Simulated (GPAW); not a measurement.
CuCl2:

```
Cu Cl
1.0
     4.52065    0.00000    0.00000
     0.00000    4.52065    0.00000
     0.00000    0.00000    4.31771
Cu Cl
1 2
Direct
  0.00000 0.00000 0.00000
  0.00000 0.50000 0.00000
  0.50000 0.00000 0.00000
```

Measurements of this composition are mostly on another form, of space group No. 12.

* Program: GPAW 26.7.0
* Task: relaxation of cell and atoms
* Functional: PBEsol
* Potentials or basis: PAW data sets generated in the run's folder for this functional
* Cutoff: 600 eV
* Basis: pw
* k mesh: 5 × 5 × 5
* Occupations: fermi-dirac, width 0.05 eV
* Spin: no spin polarisation

At the start: pressure -1.4 GPa; volume 29.41 Å³/atom.

Question: Where does the relaxation end?

Answer: Over 3 steps the energy falls by 4.5 meV/atom and the volume is 28.65 Å³/atom (-2.6 %); space group P4/mmm (No. 123, to 0.05 Å).

Step by step:
```tsv
step	energy change (eV)	largest force (eV/Å)	pressure (GPa)	volume (Å³)
1	0.0000	0.0000	-1.36	88.24
2	-0.0036	0.0000	-1.18	87.92
3	-0.0134	0.0000	0.06	85.95
```

Final structure:
```
Cu Cl
1.0
     4.46236    0.00000    0.00000
     0.00000    4.46236    0.00000
     0.00000    0.00000    4.31657
Cu Cl
1 2
Cartesian
  0.0000 0.0000 0.0000
  0.0000 2.2312 0.0000
  2.2312 0.0000 0.0000
```

Caveat: with this Cu data set, volumes or pressures lay over 1.5 % or 2 GPa off other programs in two to four cells of ten; the real-space grid changes only in steps as the cell moves; this functional lacks dispersion, which binds the layers, so the pressure and a relaxed spacing across them are unreliable; an odd number of electrons without spin polarisation forces a metal; a magnetic or distorted state may lie lower; the run has no spin polarisation.

Time and hardware: the PBEsol cell relaxation behind this (3 atoms in its input) took 82 s (wall time) on one thread of Arm Neoverse V1. The host was shared with other jobs.
